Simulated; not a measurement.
AlRh:

```
Rh Al
1.0
     2.97732    0.00000    0.00000
     0.00000    2.97732    0.00000
     0.00000    0.00000    2.97732
Rh Al
1 1
Direct
  0.50000 0.50000 0.50000
  0.00000 0.00000 0.00000
```

The cell comes from a database or a generator and needn't be the stable form of this composition.

| Property | Result |
| --- | --- |
| Program | unnamed code |
| Task | relaxation of cell and atoms |
| Functional | revPBE |
| Dispersion | D4 |
| Potentials or basis | built-in PAW |
| Cutoff | 420 eV (not typed: the program's choice for these potentials) |
| k mesh | 9 × 9 × 9 |
| Occupations | fermi-dirac, width 0.05 eV |
| Spin | no spin polarisation |

At the start: volume 13.20 Å³/atom.

Question: Where does the relaxation end?

Answer: It ends after 4 steps and the volume is 12.89 Å³/atom (-2.3 %); space group Pm-3m (No. 221, to 0.05 Å).

Step by step:
| step | energy change (eV) | largest force (eV/Å) | volume (Å³) |
| --- | --- | --- | --- |
| 1 | 0.0000 | 0.0000 | 26.39 |
| 2 | -0.0096 | 0.0000 | 25.68 |
| 3 | -0.0098 | 0.0000 | 25.79 |
| 4 | -0.0095 | 0.0000 | 25.79 |

Final structure:
```yaml
crystal:
  lattice:
    - [2.95441, 0.00000, 0.00000]
    - [0.00000, 2.95441, 0.00000]
    - [0.00000, 0.00000, 2.95441]
  atoms:
    - { symbol: Rh, position: [0.50000, 0.50000, 0.50000] }
    - { symbol: Al, position: [0.00000, 0.00000, 0.00000] }
```

Caveat: the plane-wave basis is chosen anew once the cell has moved, so the energies of steps on either side of that aren't comparable; pairwise dispersion overbinds metals, which lowers pressure and volume; the PAW data sets come from PBE, with cores solved anew for the run's functional, which leaves a small shift of forces and pressure.

Cost: the revPBE+D4 cell relaxation behind this (2 atoms in its input) took 3.2 s on 2 threads of Arm Neoverse V1, with a peak memory of 0.28 GiB. Launch command: `dft run input.yaml --threads 2 --pin off --max-ram 5632MiB --backend cpu --events-out ev --progress --plain --runs-dir out`. The host was shared, so the time is rough. The program was a development build.
